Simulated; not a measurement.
# NiTe2 (Melonite) (P-3m1): band structure with HSEsol

Aim: the band structure of NiTe2 (Melonite) with HSEsol.

Program: an electronic-structure code. These are calculated values, not measurements. Logs are shortened: lines on timing, memory, paths and dates and some standing lists are left out, and cuts for length are marked.

## 1. Starting point

It takes space group P-3m1 (No. 164, trigonal). Conventional cell: a = 3.861 Å, b = 3.861 Å, c = 5.297 Å, α = 90.00°, β = 90.00°, γ = 120.00°. Te (site symmetry 3m) is surrounded by 3 Ni at 2.59 Å. Ni (site symmetry -3m) is surrounded by 6 Te at 2.59 Å.

## 2. Band structure, HSEsol, collinear spin, ferromagnetic start

input.yaml reads:

```yaml
crystal:
  lattice:
    - [3.861, 0.0, 0.0]
    - [-1.9305, 3.343724084, 0.0]
    - [0.0, 0.0, 5.297]
  atoms:
    - { symbol: Te, position: [0.6666666667, 0.3333333333, 0.75] }
    - { symbol: Te, position: [0.3333333333, 0.6666666667, 0.25] }
    - { symbol: Ni, position: [0.0, 0.0, 0.0], spin: 1.0 }
hamiltonian:
  xc:
    exchange: hjs_pbesol
    correlation: pbesol
    exx: { coeff: 0.25, omega: 0.207 }
  pseudopotentials: { kind: paw }
magnetization:
  spin_polarized: true
kpoints:
  mp_grid: { grid: [4, 4, 3] }
  band_path:
    path:
      - [[0.0, 0.0, 0.0], [0.5, 0.0, 0.0], [0.3333333333, 0.3333333333, 0.0], [0.0, 0.0, 0.0], [0.0, 0.0, 0.5], [0.5, 0.0, 0.5], [0.3333333333, 0.3333333333, 0.5], [0.0, 0.0, 0.5]]
      - [[0.5, 0.0, 0.5], [0.5, 0.0, 0.0]]
      - [[0.3333333333, 0.3333333333, 0.0], [0.3333333333, 0.3333333333, 0.5]]
    npoints: 4
scf:
  occupations: { method: fermi_dirac, width: 0.05 }
  n_extra_bands: 7
output:
  forces: true
  stress: true
  eigenvalues: true
  fatbands: false
  write_density: true
  write_potential: true
  elf: true
  volumetric_format: npy
```

Potentials or basis: built-in PAW.

On the command line:

```
dft run input.yaml --threads 2 --pin off --max-ram 5632MiB --backend cpu --events-out ev --progress --plain --runs-dir out
```

Standard output:

```text
Warning: output.stress: scf.convergence.dr2_threshold = 1e-7 eV (the SCF's general default) is looser than the 3e-10 eV advised for a printed stress (1e-10 eV for each atom of the cell: 3). What an SCF threshold leaves in a stress goes as its square root, and in the free energy as the threshold itself, and one threshold admits the most on a small cell: of the crystals measured, under no hybrid functional and no lock of the moments, on runs that ended without the residual-converged pass, on stresses that held no estimate of that error, the worst erred by over 100 MPa in a component at 1e-7 eV an atom and by under 5 at 1e-10. Set scf.convergence.dr2_threshold to 3e-10 eV or tighter. The threshold is an SCF's pass mark: one that does not reach it within its budget of iterations ends unconverged, or closes short of it on a stop that the run arms, and scf.convergence.dr2_threshold's page says what that costs each kind of run
Warning: output.stress: scf.exx.energy_threshold = 1e-6 eV is looser than the 3e-8 eV advised for a stress under a hybrid functional (1e-8 eV for each atom of the cell: 3). Every SCF of the exchange loop can meet its threshold on dr2 while the loop round them stops early: no threshold on dr2 bounds what that leaves in the stress. Set scf.exx.energy_threshold to 3e-8 eV or tighter. The threshold is the loop's pass mark: a loop that does not reach it within its budget of cycles ends unconverged, and scf.exx.energy_threshold's page has the law
Warning: RAYON_NUM_THREADS=2 ignored (pool sized by the plan → 2); use --threads N
scf.n_extra_bands = 7 over 25 filled bands (N_el = 50.0): the run solves 32 bands
Engine: dft, x86_64-unknown-linux-gnu
Pseudopotentials: kind: paw
Pseudopotential: Te, paw, valence charge 16, recommended cutoff 420 eV (normal), Te.paw
Pseudopotential: Ni, paw, valence charge 18, recommended cutoff 420 eV (normal), Ni.paw
Functional definition: unnamed
  parameter a_1 = 0.25
  parameter omega_1 = 0.207/angstrom
  exchange = pbe_x(mu = 0.12345679012345678) + (-a_1)*hjs_pbesol_x_sr(omega_1) + a_1*exact_x_sr(omega_1)
  correlation = pbe_c(beta = 0.046)
Crystal: 3 atoms, lattice volume = 68.385 Å³
Basis set: ecut = 420 eV, 1325 PW (Γ), exchange–correlation on 54×54×72 points (8 copies of the dense FFT grid, shifted against one another)
Bands: 32, of which v1, the nominal top of the filled ones, is band 25 counted from 1 (24 counted from 0)
Symmetry: 12 space group operations
Space group: P-3m1 (ITA 164), of the structure as read, at distance tolerance 4.1e-5 Å
Magnetic group: BNS 164.85 (UNI 1315), of the structure as read, at distance tolerance 4.1e-5 Å
k-points: 9 of 48
Non-local potential: Te, projectors of the file, l = 0: 2, l = 1: 2, l = 2: 2, l = 3: 2
Non-local potential: Ni, projectors of the file, l = 0: 3, l = 1: 2, l = 2: 3, l = 3: 1
PAW form: soft (Blöchl's): semilocal exchange-correlation on the pseudo side does not see the compensation charge
PAW frozen core: Te, regenerated for the run's functional, and the local potential with it (the file was generated under x = pbe(κ = 0.804, μ = 0.2195149727645171), c = pbe(β = 0.06672455060314922))
PAW frozen core: Ni, regenerated for the run's functional, and the local potential with it (the file was generated under x = pbe(κ = 0.804, μ = 0.2195149727645171), c = pbe(β = 0.06672455060314922))
PAW one-centre angular grid: Te, 590 points (default); XC on 64 Gauss nodes
PAW one-centre angular grid: Ni, 590 points (default); XC on 64 Gauss nodes
Initial density: superposition of atomic densities (chi_scale 0.1, normalization cell)
Starting moments: Σ|m| = 1 μB on 1 of 3 sites
Initial wavefunctions: pseudopotential atomic-orbital guess
Functional: x = pbesol(κ = 0.804, μ = 0.12345679012345678), c = pbesol(β = 0.046), warm-up for x = hjs_pbesol + 0.25 (exact − hjs_pbesol) at short range (ω = 0.207 Å⁻¹), c = pbesol(β = 0.046)
iter 1 solved again at ethr=3.07e-2 eV; its pass at ethr=1.00e-1 eV (dr2=1.53e1 eV) is discarded
SCF iter   1: F=—  HF=-19610.654474 eV  |F-HF|=—  |Δ(HF+E_count)|=         —  Δρ=1.19e-1 (↑2.75e-2 ↓1.19e-1)  dr2=1.56e1  dr2_m=1.43e0  M=0.012 μB ∫|m|=0.212 μB  β_m=0.30  ethr=3.07e-2  ⟨swp⟩=2.1  Hψ=2772  notcnv=0
preconditioner: auto → none  [insulator: Δε(μ)=0.263 eV  Ē_g=10.253 eV  σ=0.050 eV  W_gap=0.86  n_scr=22 (ndim 8)  ℏωp=21.1 eV  f_vac=0.004  D(μ)=0.24/eV (n_scr^D=0)]
SCF iter   2: F=—  HF=-19615.436584 eV  |F-HF|=—  |Δ(HF+E_count)|=    4.78e0  Δρ=2.17e-1 (↑2.17e-1 ↓1.70e-1)  dr2=8.64e1  dr2_m=3.69e-1  M=0.147 μB ∫|m|=0.417 μB  β_m=0.30  ethr=3.07e-2  ⟨swp⟩=4.6  Hψ=1476  notcnv=0  defer=3
preconditioner: auto → Kerker (q_TF=auto, 2.590 Å⁻¹)  [metal: Δε(μ)=0.071 eV  Ē_g=9.048 eV  σ=0.050 eV  W_gap=0.33  n_scr=22 (ndim 8)  ℏωp=21.1 eV  f_vac=0.006  D(μ)=2.19/eV (n_scr^D=22)]
spin=Collinear: Kerker preconditioning applied to the charge; magnetization (m = ρ↑ − ρ↓) channel mixes plain (no charge-response kernel on spin).
SCF iter   3: F=—  HF=-19609.087025 eV  |F-HF|=—  |Δ(HF+E_count)|=    6.35e0  Δρ=5.40e-2 (↑9.49e-3 ↓5.40e-2)  dr2=2.99e0  dr2_m=4.13e-1  M=0.040 μB ∫|m|=0.209 μB  β_m=0.30  ethr=3.07e-2  ⟨swp⟩=4.3  Hψ=1468  notcnv=0  defer=1
SCF iter   4: F=—  HF=-19609.625749 eV  |F-HF|=—  |Δ(HF+E_count)|=   5.39e-1  Δρ=7.88e-2 (↑7.88e-2 ↓5.93e-2)  dr2=1.29e1  dr2_m=6.85e-2  M=0.162 μB ∫|m|=0.347 μB  β_m=0.30  ethr=5.98e-3  ⟨swp⟩=4.4  Hψ=1451  notcnv=0  defer=5
iter 5 solved again at ethr=3.07e-4 eV; its pass at ethr=5.98e-3 eV (dr2=1.54e-1 eV) is discarded
SCF iter   5: F=—  HF=-19608.786873 eV  |F-HF|=—  |Δ(HF+E_count)|=   8.39e-1  Δρ=2.19e-2 (↑5.24e-3 ↓2.19e-2)  dr2=1.59e-1  dr2_m=1.11e-1  M=0.103 μB ∫|m|=0.210 μB  β_m=0.30  ethr=3.07e-4  ⟨swp⟩=3.5  Hψ=2580  notcnv=0  defer=5
SCF iter   6: F=—  HF=-19608.779130 eV  |F-HF|=—  |Δ(HF+E_count)|=   7.74e-3  Δρ=1.19e-2 (↑1.19e-2 ↓7.13e-3)  dr2=1.84e-2  dr2_m=5.55e-2  M=0.121 μB ∫|m|=0.202 μB  β_m=0.30  ethr=3.07e-4  ⟨swp⟩=3.2  Hψ=1206  notcnv=0  defer=3
SCF iter   7: F=—  HF=-19608.781603 eV  |F-HF|=—  |Δ(HF+E_count)|=   2.47e-3  Δρ=8.71e-3 (↑8.71e-3 ↓6.96e-3)  dr2=3.51e-3  dr2_m=3.80e-2  M=0.108 μB ∫|m|=0.180 μB  β_m=0.30  ethr=3.69e-5  ⟨swp⟩=3.1  Hψ=1116  notcnv=0  defer=9
SCF iter   8: F=—  HF=-19608.784903 eV  |F-HF|=—  |Δ(HF+E_count)|=   3.30e-3  Δρ=9.22e-3 (↑4.57e-3 ↓9.22e-3)  dr2=1.66e-2  dr2_m=2.95e-2  M=0.091 μB ∫|m|=0.155 μB  β_m=0.30  ethr=7.03e-6  ⟨swp⟩=3.9  Hψ=1313  notcnv=0  defer=7
Mixer restart at iter 8: flushing history
spin-set hold released at iteration 8 (site moments contracting): the magnetisation degrees of freedom join the quasi-Newton model from the next iteration; the mixer history was flushed
SCF iter   9: F=—  HF=-19608.786134 eV  |F-HF|=—  |Δ(HF+E_count)|=   1.23e-3  Δρ=7.27e-3 (↑7.27e-3 ↓3.53e-3)  dr2=5.56e-3  dr2_m=1.81e-2  M=0.089 μB ∫|m|=0.144 μB  β_m=0.48  ethr=7.03e-6  ⟨swp⟩=4.2  Hψ=1346  notcnv=0  defer=4
SCF iter  10: F=—  HF=-19608.789677 eV  |F-HF|=—  |Δ(HF+E_count)|=   3.54e-3  Δρ=8.47e-3 (↑7.16e-4 ↓8.47e-3)  dr2=3.61e-2  dr2_m=1.27e-2  M=0.068 μB ∫|m|=0.114 μB  β_m=0.26  ethr=7.03e-6  ⟨swp⟩=4.2  Hψ=1453  notcnv=0  defer=2
[... 184 lines left out ...]
SCF iter   3: F=-19667.957951 eV  HF=-19667.957951 eV  |F-HF|=7.28e-12  |Δ(HF+E_count)|=  9.46e-11  Δρ=1.55e-7 (↑7.45e-8 ↓1.55e-7)  dr2=9.17e-12  dr2_m=5.88e-12  M=0.416 μB ∫|m|=1.033 μB  ethr=1.28e-12 (applied; sched 1.00e-12)  ⟨swp⟩=2.1  Hψ=1031  notcnv=0
SCF 10 converged in 3 iterations: F = -19667.957951 eV  dr2 = 9.17e-12
  Residual-converged pass: ⟨swp⟩=3.2  Hψ=1064  notcnv=0  max |occ|·‖R‖ = 2.6e-7 eV (tolerance 2.7e-7 eV)  dr2=6.26e-12  dr2_m=5.91e-12  dr2_onsite=5.33e-12  max |Δocc| = 6.9e-14
hybrid outer 9: dexx = +8.112e-12 eV, tail = 6.24e-11 eV, first dr2_mag = 1.54e-11 eV (risen), Δε = 1.31e-5 eV (about 1.63e-5 eV left of the loop's levels), ΔF = 6.30e-6 eV/Å (tail 1.40e-5)
Exchange kernel: α = 0.2500, screened, ω = 0.2070 Å⁻¹, Wigner–Seitz truncation, v(0) = 1036.7394 eV·Å³, q-mesh 4×4×3, nearest image of the exchange supercell L = 15.44 Å, pair-density grid 15×15×24, without the augmentation charges, whose exchange is taken in its separable form by FFT convolution over the k-point mesh (sized by the pseudopotential files, 24×24×36 at the most), smooth part of the exact exchange by density-matrix convolution
Frozen-core exchange: fock
SCF iter   1: F=—  HF=-19667.957951 eV  |F-HF|=—  |Δ(HF+E_count)|=         —  Δρ=2.21e-7 (↑8.91e-8 ↓2.21e-7)  dr2=2.98e-11  dr2_m=8.21e-12  M=0.416 μB ∫|m|=1.033 μB  β_m=0.30  ethr=3.29e-12  ⟨swp⟩=4.8  Hψ=1205  notcnv=0
SCF iter   2: F=-19667.957951 eV  HF=-19667.957951 eV  |F-HF|=4.37e-11  |Δ(HF+E_count)|=  3.64e-12  Δρ=1.81e-7 (↑1.20e-7 ↓1.81e-7)  dr2=3.57e-11  dr2_m=3.80e-12  M=0.416 μB ∫|m|=1.033 μB  ethr=1.28e-12 (applied; sched 1.00e-12)  ⟨swp⟩=2.0  Hψ=1029  notcnv=0
SCF 11 converged in 2 iterations: F = -19667.957951 eV  dr2 = 3.57e-11
  Residual-converged pass: ⟨swp⟩=3.0  Hψ=1021  notcnv=0  max |occ|·‖R‖ = 2.4e-7 eV (tolerance 2.7e-7 eV)  dr2=4.17e-11  dr2_m=3.87e-12  dr2_onsite=1.11e-11  max |Δocc| = 1.3e-13
hybrid outer 10: dexx = +1.983e-12 eV, tail = 1.46e-10 eV, Δε = 9.32e-6 eV (about 3.11e-5 eV left of the loop's levels), ΔF = 3.18e-6 eV/Å (tail 2.58e-5)
at 6 of the mixer's solves, all of them in the SCFs whose states led to this one, it left a direction of its history that read negative out of its fit and stepped the other way along it
NSCF: frozen V_eff on 39 k-points
this state was not tested for a lower state beside it, because the functional holds exact exchange (a hybrid, or Hartree-Fock), whose exchange loop this test does not read (fock_operator); the stability check (scf.self_checks: high) cannot read this state: a pseudopotential is PAW: the check reads norm-conserving sets alone
hybrid SCF converged: 10 outer / 112 inner (+17 warm-up), last move |dexx| = 1.98e-12 eV, tail = 1.46e-10 eV
Magnetization: 0.4160 μB (25.2080 up, 24.7920 down)
Absolute magnetization: 1.0373 μB (∫|ρ↑−ρ↓|, with the PAW one-centre terms)
Spin contamination: 0.1883 ħ² per cell (⟨S²⟩ above its minimum at these occupations)
Per-site moments (μB) at R_I (Å): [(-0.07194722609699301, 1.069540597423984), (-0.07194722609699312, 1.069540597423984), (0.6838037145890642, 1.069540597423984)]
Free energy (F): -19667.957951 eV
Frozen-core exchange: fock
Harris-Foulkes:  -19667.957951 eV  (|F-HF|=4.37e-11)
Internal energy: -19667.954184 eV  (E = F + TS)
E sigma→0 (E₀):  -19667.956067 eV
Entropy (-TS):   -0.003767 eV (-1.256 meV/atom)
Fermi energy:    12.063692 eV
--- Per-component energies (eV) ---
  E_band       = -945.872363
  E_kinetic    = 646.493442
  E_local      = -7039.668134  (includes V_loc(G=0)·N_el)
  E_nonlocal   = 27.950384
  E_hartree    = 3582.939656
  E_xc         = -267.870204
  E_vxc        = -255.483757  (∫ρ·V_xc dr)
  E_exx        = -186.277662  (= α·E_x^exact, valence–valence)
  E_paw        = -10709.114558  (= ΣΔE_a)
  E_vpaw       = -1118.488929  (= ΣTr[D̂ρ^β])
  E_aug_tail   = 0.000159  (compensation charges beyond the density's cutoff)
  E_ewald      = -5722.527031
  E_core_change = 0.119766  (= ΣΔE_core)
  E_smearing   = -0.003767  (= −TS)
  E_closure    = -0.000001  (closes the sum)
  Σ components = -19667.957951   (vs F -19667.957951, Δ=0.00e0)
--- Forces (eV/Å), atoms counted from 1 ---
  atom   1  Te     0.00000000     0.00000000     0.25913736
  atom   2  Te    -0.00000000    -0.00000000    -0.25913736
  atom   3  Ni     0.00000000    -0.00000000     0.00000000
  max |Σ_I F_I| component: 5.55e-17 eV/Å
--- Stress (GPa, compression-positive) ---
       -2.708860       0.000000       0.000000
        0.000000      -2.708860       0.000000
        0.000000      -0.000000      -3.513892
  P = ⅓ Tr σ = -2.9772 GPa (-29.772 kbar)
--- Band table (eV; the first three rows and the last of 18) ---
  k-point 0 ↑: bands = ["-97.9823", "-56.9479", "-56.9479", "-56.8648", "-27.8763", "-27.8763", "-27.8762", "-27.8723", "-27.8515", "-27.8515", "-27.8261", "-27.8261", "-27.8258", "-27.8258", "-3.2354", "0.5250", "5.0319", "6.6733", "6.6733", "7.8074", "7.8074", "8.5080", "12.3697", "12.3697", "12.5792", "12.5792", "14.8224", "16.0335", "18.1169", "19.1366", "19.1366", "22.4268"]
  k-point 1 ↑: bands = ["-97.9824", "-56.9480", "-56.9480", "-56.8649", "-27.8753", "-27.8734", "-27.8712", "-27.8712", "-27.8591", "-27.8591", "-27.8264", "-27.8264", "-27.8228", "-27.8228", "-2.7003", "-0.8832", "6.7180", "6.7180", "6.8571", "7.8017", "7.8017", "9.0395", "11.8166", "11.8166", "12.3220", "13.2917", "13.2917", "16.7255", "18.2336", "18.2336", "18.6282", "20.5244"]
  k-point 2 ↑: bands = ["-97.9823", "-56.9476", "-56.9475", "-56.8645", "-27.8783", "-27.8751", "-27.8745", "-27.8713", "-27.8550", "-27.8499", "-27.8268", "-27.8238", "-27.8237", "-27.8205", "-2.4818", "0.5220", "5.8633", "6.6284", "6.8618", "7.3826", "7.7324", "8.2874", "8.8677", "10.0982", "10.9632", "13.4722", "13.8604", "16.4129", "19.2981", "19.3604", "19.5466", "20.2163"]
  k-point 8 ↓: bands = ["-96.8411", "-55.7128", "-55.7124", "-55.6610", "-27.8983", "-27.8975", "-27.8945", "-27.8812", "-27.8785", "-27.8769", "-27.8408", "-27.8391", "-27.8367", "-27.8347", "-1.0111", "-0.2557", "5.6471", "5.9365", "7.1153", "8.2154", "8.4226", "8.6253", "9.1449", "9.8797", "10.0781", "13.3026", "14.6225", "18.2508", "19.2656", "19.4114", "20.4423", "20.6331"]
```

Wall time 3.3 min (2 threads of Intel Xeon 6975P-C (Granite Rapids), shared host); peak memory 1.1 GiB.

Results:

```yaml
Free_energy: -19667.9580 eV
Pressure: -3.0 GPa
Largest_force: 0.259 eV/Å
Band_gap_on_the_k_mesh: none (metal or under the smearing width)
Net_moment: 0.42 μB per cell
Absolute_moment: 1.04 μB per cell
Site_moments: Te -0.07; Ni +0.68 μB
```

Forces in eV/Å, atoms in the order of the input:
```
Te   0.000  0.000  0.259
Te   0.000  0.000 -0.259
Ni   0.000  0.000  0.000
```

Levels at the corners of the path, in eV from the Fermi level:
Spin up:
```tsv
point	band 21	band 22	band 23	band 24	band 25	band 26	band 27	band 28	band 29	band 30
Γ	-4.26	-3.56	0.31	0.31	0.52	0.52	2.76	3.97	6.05	7.07
M	-4.12	-4.04	-3.79	-3.40	-3.33	-0.67	1.90	3.48	6.33	6.39
K	-4.59	-4.13	-2.55	-2.55	-2.41	-1.38	-1.38	3.45	8.13	8.82
Γ	-4.26	-3.56	0.31	0.31	0.52	0.52	2.76	3.97	6.05	7.07
A	-4.26	-1.94	-1.33	-0.34	-0.34	1.39	1.39	5.11	5.94	5.94
L	-4.13	-4.09	-3.90	-2.37	-0.44	-0.02	0.82	4.86	5.35	6.75
H	-4.44	-4.41	-4.10	-3.63	-3.63	2.18	2.18	7.36	7.36	7.97
A	-4.26	-1.94	-1.33	-0.34	-0.34	1.39	1.39	5.11	5.94	5.94
L	-4.13	-4.09	-3.90	-2.37	-0.44	-0.02	0.82	4.86	5.35	6.75
M	-4.12	-4.04	-3.79	-3.40	-3.33	-0.67	1.90	3.48	6.33	6.39
K	-4.59	-4.13	-2.55	-2.55	-2.41	-1.38	-1.38	3.45	8.13	8.82
H	-4.44	-4.41	-4.10	-3.63	-3.63	2.18	2.18	7.36	7.36	7.97
```
Spin down:
```csv
point,band 23,band 24,band 25,band 26,band 27,band 28
Γ,0.05,0.05,1.50,1.50,2.46,3.97
M,-3.42,-2.94,-2.24,0.75,2.74,3.61
K,-2.57,-2.48,-2.48,0.51,0.51,3.50
Γ,0.05,0.05,1.50,1.50,2.46,3.97
A,-1.37,-0.57,-0.57,2.37,2.37,5.09
L,-2.56,-2.55,-0.70,1.08,1.93,4.93
H,-3.23,-2.30,-2.30,2.78,2.78,7.39
A,-1.37,-0.57,-0.57,2.37,2.37,5.09
L,-2.56,-2.55,-0.70,1.08,1.93,4.93
M,-3.42,-2.94,-2.24,0.75,2.74,3.61
K,-2.57,-2.48,-2.48,0.51,0.51,3.50
H,-3.23,-2.30,-2.30,2.78,2.78,7.39
```

Caveat: the k mesh is coarse (spacing up to 0.47 Å⁻¹), so the values aren't converged, least of all with exact exchange; the magnetic or orbital state may not be the lowest; spin-orbit coupling is left out, which moves the levels of the heavy elements; a cell with one magnetic atom can't hold antiferromagnetic order, which such compounds often take; the PAW data sets come from PBE, with cores solved anew for the run's functional, which leaves a small shift of forces and pressure; the thresholds are loose for stress.
